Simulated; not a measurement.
**HgO: the band gap up the ladder of functionals**

How large is the gap of the known phase of HgO (I4/mmm) with 2 atoms a cell, if it has one, with PBE, r2SCAN, HSE06? One geometry serves all levels.

Code: an electronic-structure code. PAW datasets, plane waves. (Simulation; spin polarisation is off.)

## Step 1: Starting point

The cell was relaxed beforehand with r2SCAN+rVV10.

It is tetragonal, I4/mmm (No. 139); conventional cell a = 3.386 Å, c = 4.928 Å, 14.13 Å³ an atom. Near Hg stand 6 O at 2.39–2.46 Å; near O stand 6 Hg at 2.39–2.46 Å.

As a file:

```cif
data_structure
_symmetry_space_group_name_H-M 'P 1'
_symmetry_Int_Tables_number 1
_cell_length_a 3.4358
_cell_length_b 3.4358
_cell_length_c 3.4358
_cell_angle_alpha 120.955
_cell_angle_beta 88.356
_cell_angle_gamma 120.952
_cell_volume 28.25
loop_
_atom_site_label
_atom_site_type_symbol
_atom_site_fract_x
_atom_site_fract_y
_atom_site_fract_z
_atom_site_occupancy
Hg1 Hg 0.08500 0.08500 0.00000 1
O1 O 0.58500 0.08500 0.50000 1
```

## Step 2: PBE band path

The input, input.yaml:

```yaml
crystal:
  lattice:
    - [-1.6930350777, 2.4640448031, 1.6930940071]
    - [1.6930350777, -2.4640448031, 1.6930940071]
    - [1.6930350777, 2.4640448031, -1.6930940071]
  atoms:
    - { symbol: Hg, position: [0.085, 0.085, 0.0] }
    - { symbol: O, position: [0.585, 0.085, 0.5] }
kpoints:
  mp_grid: { grid: [10, 10, 10] }
  band_path:
    path:
      - [[0.0, 0.0, 0.0], [-0.5, -8.701583109829e-06, 0.5], [-0.25, -0.2500087015831, 0.75], [4.350791554904e-06, -4.350791554904e-06, 0.4999956492084], [0.0, 0.0, 0.0], [0.5, -0.5, 0.5], [0.3680315982417, -0.3680315982417, 0.6319684017583]]
      - [[-0.3680228966586, 0.3680228966586, 0.3680228966586], [0.0, 0.0, 0.0]]
      - [[-0.5, -8.701583109829e-06, 0.5], [-0.4999958918329, 0.2360499014843, 0.4999958918329]]
      - [[0.2360586030674, -0.500004593416, 0.7639413969326], [0.5, -0.5, 0.5]]
    npoints: 10
hamiltonian:
  xc: pbe
scf:
  occupations: { method: fermi_dirac, width: 0.02 }
  n_extra_bands: 4
output:
  forces: true
  stress: true
  eigenvalues: true
```

Launch:

```
$ dft run input.yaml --threads 2 --pin off --max-ram 2211MiB --backend cpu --events-out ev --progress --plain --runs-dir out
```

Output:

```text
Warning: 8 symmetry operations that the atoms keep within the bar at which the run's group was sought (crystal.symmetry.tolerance 1.0e-5, or twice it) were not taken beside the 8 unitary ones that the detection took (of a slab, those that keep its plane). If the more symmetric cell is meant, write the vectors of crystal.lattice to more decimals, or, with the positions in fractional coordinates, give it by lengths and angles (which lays the cell in the standard orientation, to which the deck's other Cartesian keys then refer), with the lengths that are meant to be equal typed equal, the angles likewise, and each angle that the symmetry fixes typed at its exact value (of a frozen-density pass: in the run whose state it reads). The detection then takes those 8 too, where the atoms keep them as a group. The lattice (crystal.lattice as typed, or as saved on a frozen-density pass laid at its state's geometry) misses each of them by more than the tolerance, the farthest off changing a squared length by the fraction 7.0e-5. The run does not impose them: its cell is that one, or, where this deck is also told that its lattice was moved onto its group, that cell laid onto the operations that were taken. If the cell is strained on purpose, what lies past the tolerance is rightly left out.
Warning: RAYON_NUM_THREADS=2 ignored (pool sized by the plan → 2); use --threads N
scf.n_extra_bands = 4 over 13 filled bands (N_el = 26.0): the run solves 17 bands
Engine: dft, aarch64-unknown-linux-gnu
Pseudopotentials: kind: paw
Pseudopotential: Hg, paw, valence charge 20, recommended cutoff 420 eV (normal), Hg.paw
Pseudopotential: O, paw, valence charge 6, recommended cutoff 420 eV (normal), O.paw
Functional definition: PBE
  parameter kappa = 0.804
  parameter beta = 0.06672455060314922
  exchange = pbe_x(kappa = kappa, mu = beta*pi^2/3)
  correlation = pbe_c(beta = beta)
Crystal: 2 atoms, lattice volume = 28.252 Å³
Basis set: ecut = 420 eV, 537 PW (Γ), exchange–correlation on 48×48×48 points (8 copies of the dense FFT grid, shifted against one another)
Bands: 17, of which v1, the nominal top of the filled ones, is band 13 counted from 1 (12 counted from 0)
Symmetry: 8 space group operations
Space group: Immm (ITA 71), of the structure as read, at distance tolerance 3.0e-5 Å
k-points: 171 of 1000
Non-local potential: Hg, projectors of the file, l = 0: 3, l = 1: 2, l = 2: 2, l = 3: 1
Non-local potential: O, projectors of the file, l = 0: 2, l = 1: 2, l = 2: 1
PAW form: soft (Blöchl's): semilocal exchange-correlation on the pseudo side does not see the compensation charge
PAW one-centre angular grid: Hg, 590 points (default); XC on 64 Gauss nodes
PAW one-centre angular grid: O, 110 points (default); XC on 64 Gauss nodes
Initial density: superposition of atomic densities (neutral atoms: chi_scale 0, normalization atom), corrected by the library's trained network
Initial wavefunctions: pseudopotential atomic-orbital guess
Functional: x = pbe(κ = 0.804, μ = 0.2195149727645171), c = pbe(β = 0.06672455060314922)
SCF iter   1: F=—  HF=-14378.629000 eV  |F-HF|=—  |Δ(HF+E_count)|=         —  Δρ=2.72e-3  dr2=1.82e-3  ethr=1.77e-3  ⟨swp⟩=5.1  Hψ=13516  notcnv=0
preconditioner: auto → none  [insulator: Δε(μ)=0.111 eV  Ē_g=13.856 eV  σ=0.020 eV  W_gap=0.68  n_scr=14 (ndim 8)  ℏωp=29.6 eV  f_vac=0.000  D(μ)=0.41/eV (n_scr^D=0)  ε∞_Penn≈5.6]
SCF iter   2: F=—  HF=-14378.629605 eV  |F-HF|=—  |Δ(HF+E_count)|=   6.05e-4  Δρ=8.61e-4  dr2=1.40e-4  ethr=7.00e-6  ⟨swp⟩=2.4  Hψ=5774  notcnv=0
SCF iter   3: F=—  HF=-14378.629642 eV  |F-HF|=—  |Δ(HF+E_count)|=   3.63e-5  Δρ=1.58e-4  dr2=3.36e-6  ethr=5.39e-7  ⟨swp⟩=2.6  Hψ=4408  notcnv=0
SCF iter   4: F=—  HF=-14378.629646 eV  |F-HF|=—  |Δ(HF+E_count)|=   4.04e-6  Δρ=3.84e-5  dr2=3.45e-7  ethr=1.29e-8  ⟨swp⟩=2.0  Hψ=4281  notcnv=0
iter 5 did not close the SCF: its close was put off for the readings that it lacked (scf_convergence_deferred on its scf_iter line)
SCF iter   5: F=-14378.629646 eV  HF=-14378.629646 eV  |F-HF|=6.73e-9  |Δ(HF+E_count)|=   2.80e-9  Δρ=1.01e-5  dr2=2.16e-8  ethr=1.33e-9  ⟨swp⟩=2.2  Hψ=4458  notcnv=0
SCF iter   6: F=-14378.629646 eV  HF=-14378.629646 eV  |F-HF|=4.33e-10  |Δ(HF+E_count)|=   1.85e-8  Δρ=1.53e-6  dr2=5.39e-10  ethr=8.30e-11  ⟨swp⟩=2.0  Hψ=8990  notcnv=0
SCF 1 converged in 6 iterations: F = -14378.629646 eV  dr2 = 5.39e-10
NSCF: frozen V_eff on 94 k-points
SCF converged after 6 iterations
Free energy (F): -14378.629646 eV
Harris-Foulkes:  -14378.629646 eV  (|F-HF|=4.33e-10)
Internal energy: -14378.629098 eV  (E = F + TS)
E sigma→0 (E₀):  -14378.629372 eV
Entropy (-TS):   -0.000548 eV (-0.274 meV/atom)
Fermi energy:    13.588689 eV
--- Per-component energies (eV) ---
  E_band       = -350.489129
  E_kinetic    = 775.894466
  E_local      = -2615.341139  (includes V_loc(G=0)·N_el)
  E_nonlocal   = 123.865944
  E_hartree    = 1097.588158
  E_xc         = -292.733895
  E_vxc        = -354.584294  (∫ρ·V_xc dr)
  E_paw        = -10102.126217  (= ΣΔE_a)
  E_vpaw       = -475.504106  (= ΣTr[D̂ρ^β])
  E_aug_tail   = 0.003223  (compensation charges beyond the density's cutoff)
  E_ewald      = -3365.779637
  E_smearing   = -0.000548  (= −TS)
  E_closure    = 0.000000  (closes the sum)
  Σ components = -14378.629646   (vs F -14378.629646, Δ=0.00e0)
--- Forces (eV/Å), atoms counted from 1 ---
  atom   1  Hg     0.00000000     0.00000000     0.00000000
  atom   2  O      0.00000000     0.00000000     0.00000000
  max |Σ_I F_I| component: 1.10e-25 eV/Å
--- Stress (GPa, compression-positive) ---
        7.135035       0.000000       0.000000
        0.000000       6.825374       0.000000
        0.000000       0.000000       7.133497
  P = ⅓ Tr σ = 7.0313 GPa (70.313 kbar)
--- Band table (eV; the first three rows and the last of 171) ---
  k-point 0: bands = ["-99.7356", "-48.2468", "-48.2468", "-48.2353", "-4.2802", "7.7849", "7.9001", "7.9002", "8.2437", "8.2987", "11.0489", "11.4877", "11.4879", "11.6432", "26.9085", "29.9454", "30.7278"]
  k-point 1: bands = ["-99.7356", "-48.2480", "-48.2470", "-48.2359", "-4.2144", "7.7487", "7.8597", "7.9109", "8.1367", "8.1521", "10.1511", "11.7489", "11.8192", "12.6446", "26.3789", "28.4206", "29.0529"]
  k-point 2: bands = ["-99.7355", "-48.2514", "-48.2475", "-48.2373", "-4.0371", "7.3890", "7.6141", "7.6305", "8.1729", "8.1757", "9.5748", "12.3339", "12.3455", "13.9971", "24.0520", "27.2170", "27.6843"]
  k-point 170: bands = ["-99.7352", "-48.2526", "-48.2526", "-48.2499", "-3.7188", "7.2077", "8.6281", "8.8261", "8.8261", "8.9365", "8.9971", "10.7335", "10.7338", "14.5284", "20.7231", "25.7295", "25.7301"]
```

Wall time 2.5 s (2 threads of an Arm CPU, shared host); peak memory 0.34 GiB.

Near the gap, in eV above the top of the last filled band v; c is the band after it:

```
point    v−1      v      c    c+1
    Γ  -2.19  -2.19  -2.03  13.23
    X  -3.08  -2.85   0.93   7.30
    P  -3.34  -2.31   3.08   8.13
    N  -0.19   0.00   3.55   4.79
    M  -2.94  -2.94   0.85   7.05
    S  -3.26  -1.27   2.87   7.32
  S_0  -3.26  -1.27   2.87   7.32
    R  -3.05  -2.38   3.37   7.91
    G  -3.05  -2.38   3.37   7.91
```

Bands v and c along the path (eV from the top of v):

```
distance (1/Å)  point      v      c
          0.00      Γ  -2.19  -2.03
          0.39         -1.99   0.51
          0.79         -2.23   2.30
          1.18         -2.78   1.10
          1.31      X  -2.85   0.93
          1.44         -2.75   1.10
          1.63         -2.48   1.90
          1.82         -2.33   2.83
          1.95      P  -2.31   3.08
          2.04         -2.16   3.12
          2.32         -1.10   3.64
          2.60         -0.40   4.40
          2.88      N   0.00   3.55
          3.22         -0.40   2.22
          3.55         -1.33   0.32
          3.89         -2.02  -1.68
          4.00      Γ  -2.19  -2.03
          4.26         -2.18  -0.62
          4.64         -2.30   1.70
          5.02         -2.75   1.36
          5.28      M  -2.94   0.85
          5.33         -2.91   0.88
          5.47         -2.53   1.29
          5.62         -1.93   2.01
          5.77      S  -1.27   2.87
          5.77    S_0  -1.27   2.87
          6.04         -0.31   4.08
          6.45         -0.32   2.04
          6.86         -1.67  -0.65
          7.13      Γ  -2.19  -2.03
          7.13      X  -2.85   0.93
          7.32         -2.82   1.32
          7.51         -2.52   2.30
          7.69         -2.39   3.23
          7.75      R  -2.38   3.37
          7.75      G  -2.38   3.37
          7.82         -2.37   3.37
          8.03         -2.45   2.52
          8.24         -2.69   1.36
          8.45      M  -2.94   0.85
```

PBE: no gap; the band counted as the lowest empty one dips 2.03 eV below the top of the last filled one.

## Step 3: r2SCAN

The levels are read at the listed k-points alone.

The input, input.yaml:

```yaml
crystal:
  lattice:
    - [-1.6930350777, 2.4640448031, 1.6930940071]
    - [1.6930350777, -2.4640448031, 1.6930940071]
    - [1.6930350777, 2.4640448031, -1.6930940071]
  atoms:
    - { symbol: Hg, position: [0.085, 0.085, 0.0] }
    - { symbol: O, position: [0.585, 0.085, 0.5] }
kpoints:
  mp_grid: { grid: [10, 10, 10] }
  band_path:
    path:
      - [0.0, 0.0, 0.0]
      - [-0.5, -8.7016e-06, 0.5]
      - [-0.25, -0.2500087016, 0.75]
      - [4.3508e-06, -4.3508e-06, 0.4999956492]
      - [0.5, -0.5, 0.5]
      - [0.3680315982, -0.3680315982, 0.6319684018]
      - [-0.3680228967, 0.3680228967, 0.3680228967]
      - [-0.4999958918, 0.2360499015, 0.4999958918]
      - [0.2360586031, -0.5000045934, 0.7639413969]
    npoints: 1
hamiltonian:
  xc: r2scan
scf:
  occupations: { method: fermi_dirac, width: 0.02 }
  n_extra_bands: 4
output:
  forces: true
  stress: true
  eigenvalues: true
```

Launch:

```
$ dft run input.yaml --threads 2 --pin off --max-ram 2211MiB --backend cpu --events-out ev --progress --plain --runs-dir out
```

Output (excerpt; [...] marks lines left out):

```text
Warning: 8 symmetry operations that the atoms keep within the bar at which the run's group was sought (crystal.symmetry.tolerance 1.0e-5, or twice it) were not taken beside the 8 unitary ones that the detection took (of a slab, those that keep its plane). If the more symmetric cell is [...]
Warning: RAYON_NUM_THREADS=2 ignored (pool sized by the plan → 2); use --threads N
scf.n_extra_bands = 4 over 13 filled bands (N_el = 26.0): the run solves 17 bands
[...]
Pseudopotentials: kind: paw
Pseudopotential: Hg, paw, valence charge 20, recommended cutoff 500 eV (meta_gga), Hg.paw
Pseudopotential: O, paw, valence charge 6, recommended cutoff 500 eV (meta_gga), O.paw
Functional definition: r2SCAN
[...]
Crystal: 2 atoms, lattice volume = 28.252 Å³
Basis set: ecut = 500 eV, 725 PW (Γ), exchange–correlation on 108×108×108 points (64 copies of the dense FFT grid, shifted against one another)
Bands: 17, of which v1, the nominal top of the filled ones, is band 13 counted from 1 (12 counted from 0)
Symmetry: 8 space group operations
[...]
k-points: 171 of 1000
[...]
SCF iter   1: F=—  HF=-14394.276447 eV  |F-HF|=—  |Δ(HF+E_count)|=         —  Δρ=1.40e-2  dr2=4.31e-2  dr2_τ=6.66e-2  ethr=1.77e-3  ⟨swp⟩=5.1  Hψ=13904  notcnv=0
[...]
SCF iter   7: F=-14394.284383 eV  HF=-14394.284383 eV  |F-HF|=1.31e-8  |Δ(HF+E_count)|=   5.22e-8  Δρ=9.89e-6  dr2=2.13e-8  dr2_τ=2.86e-9  ethr=3.85e-10  ⟨swp⟩=5.0  Hψ=11628  notcnv=0
[...]
NSCF: frozen V_eff on 9 k-points
SCF converged after 7 iterations
Free energy (F): -14394.284383 eV
[...]
E sigma→0 (E₀):  -14394.284194 eV
Entropy (-TS):   -0.000378 eV (-0.189 meV/atom)
Fermi energy:    13.302396 eV
[...]
--- Forces (eV/Å), atoms counted from 1 ---
  atom   1  Hg     0.00000000     0.00000000     0.00000000
  atom   2  O      0.00000000     0.00000000    -0.00000000
[...]
--- Stress (GPa, compression-positive) ---
        2.009900       0.000000       0.000000
        0.000000       2.036404       0.000000
        0.000000       0.000000       2.008132
  P = ⅓ Tr σ = 2.0181 GPa (20.181 kbar)
--- Band table (eV; the first three rows and the last of 171) ---
  k-point 0: bands = ["-102.3166", "-50.2271", "-50.2270", "-50.2182", "-5.5531", "7.2754", "7.3822", "7.3823", "7.7482", "7.8127", "11.0322", "11.1449", "11.1451", "11.2812", "27.2199", "30.5383", "31.3676"]
[...]
```

Run time: 5.9 s. Hardware: 2 threads of an Arm CPU, shared host; peak memory 0.45 GiB.

Levels at the named points, in eV from the top of band v (v: the last filled band by count, c: the next):

```
point    v−1      v      c    c+1
    Γ  -2.23  -2.23  -2.09  13.85
    X  -3.12  -2.90   1.33   7.95
    P  -3.40  -2.30   3.46   8.77
    N  -0.21   0.00   4.09   5.25
    M  -2.98  -2.98   1.25   7.67
    S  -3.35  -1.30   3.28   7.94
```

At the r2SCAN level the bands overlap by 2.09 eV: a metal.

## Step 4: HSE06

The input, input.yaml:

```yaml
crystal:
  lattice:
    - [-1.6930350777, 2.4640448031, 1.6930940071]
    - [1.6930350777, -2.4640448031, 1.6930940071]
    - [1.6930350777, 2.4640448031, -1.6930940071]
  atoms:
    - { symbol: Hg, position: [0.085, 0.085, 0.0] }
    - { symbol: O, position: [0.585, 0.085, 0.5] }
kpoints:
  mp_grid: { grid: [8, 8, 8] }
hamiltonian:
  xc: hse06
scf:
  occupations: { method: fermi_dirac, width: 0.02 }
  n_extra_bands: 4
output:
  forces: true
  stress: true
  eigenvalues: true
```

Launch:

```
$ dft run input.yaml --threads 2 --pin off --max-ram 2211MiB --backend cpu --events-out ev --progress --plain --runs-dir out
```

Output (excerpt; [...] marks lines left out):

```text
Warning: 8 symmetry operations that the atoms keep within the bar at which the run's group was sought (crystal.symmetry.tolerance 1.0e-5, or twice it) were not taken beside the 8 unitary ones that the detection took (of a slab, those that keep its plane). If the more symmetric cell is [...]
Warning: output.stress: scf.convergence.dr2_threshold = 1e-7 eV (the SCF's general default) is looser than the 2e-10 eV advised for a printed stress (1e-10 eV for each atom of the cell: 2). What an SCF threshold leaves in a stress goes as its square root, and in the free energy as the [...]
Warning: output.stress: scf.exx.energy_threshold = 1e-6 eV is looser than the 2e-8 eV advised for a stress under a hybrid functional (1e-8 eV for each atom of the cell: 2). Every SCF of the exchange loop can meet its threshold on dr2 while the loop round them stops early: no threshold on [...]
Warning: RAYON_NUM_THREADS=2 ignored (pool sized by the plan → 2); use --threads N
scf.n_extra_bands = 4 over 13 filled bands (N_el = 26.0): the run solves 17 bands
[...]
Pseudopotentials: kind: paw
Pseudopotential: Hg, paw, valence charge 20, recommended cutoff 420 eV (normal), Hg.paw
Pseudopotential: O, paw, valence charge 6, recommended cutoff 420 eV (normal), O.paw
Functional definition: HSE06
[...]
hybrid outer 1: dexx = +2.138e-2 eV, tail = 8.86e-5 eV
[...]
Frozen-core exchange: fock
[...]
SCF iter   6: F=-14381.473015 eV  HF=-14381.473015 eV  |F-HF|=3.64e-11  |Δ(HF+E_count)|=   3.16e-9  Δρ=1.01e-6  dr2=2.11e-10  ethr=5.10e-11  ⟨swp⟩=3.1  Hψ=3311  notcnv=0
[...]
hybrid outer 2: dexx = +4.498e-6 eV, tail = 3.27e-8 eV, Δε = 5.36e-3 eV (about 1.35e-4 eV left of the loop's levels)
hybrid SCF converged: 2 outer / 14 inner (+8 warm-up), last move |dexx| = 4.50e-6 eV, tail = 3.27e-8 eV
Stability not checked: this state was not tested for a lower state beside it, because the functional holds exact exchange (a hybrid, or Hartree-Fock), whose exchange loop this test does not read (fock_operator; see scf.lower_state_search)
Free energy (F): -14381.473015 eV
Frozen-core exchange: fock
[...]
E sigma→0 (E₀):  -14381.472618 eV
Entropy (-TS):   -0.000793 eV (-0.396 meV/atom)
Fermi energy:    12.835043 eV
[...]
--- Forces (eV/Å), atoms counted from 1 ---
  atom   1  Hg     0.00000000     0.00000000     0.00000000
  atom   2  O      0.00000000     0.00000000     0.00000000
[...]
--- Stress (GPa, compression-positive) ---
        1.156456       0.000000       0.000000
        0.000000       1.079520       0.000000
        0.000000       0.000000       1.154682
  P = ⅓ Tr σ = 1.1302 GPa (11.302 kbar)
--- Band table (eV; the first three rows and the last of 95) ---
  k-point 0: bands = ["-104.9694", "-52.2397", "-52.2391", "-52.2391", "-6.8545", "6.1670", "6.2783", "6.2784", "6.5862", "6.6555", "10.5539", "10.5541", "10.6507", "11.0835", "27.3776", "31.0866", "31.6322"]
[...]
```

Run time: 47 s. Hardware: 2 threads of an Arm CPU, shared host; peak memory 2 GiB.

HSE06: no gap; the band counted as the lowest empty one dips 1.75 eV below the top of the last filled one among the points of the k mesh.

## Step 5: The ladder

| level | gap (eV) | kind | from PBE (eV) |
| --- | --- | --- | --- |
| PBE | -2.03 | overlap | 0 |
| r2SCAN | -2.09 | overlap | -0.06 |
| HSE06 | -1.75 | overlap, mesh only | +0.28 |

Meshes: PBE 10×10×10, r2SCAN 10×10×10, HSE06 8×8×8. Gaps marked «mesh only» don't see the path that PBE's does.

Every level leaves the bands touching or overlapping. Spin-orbit coupling is left out, though the cell holds Hg (Z = 80); in an element this heavy it can shift bands and gaps by tenths of an eV.
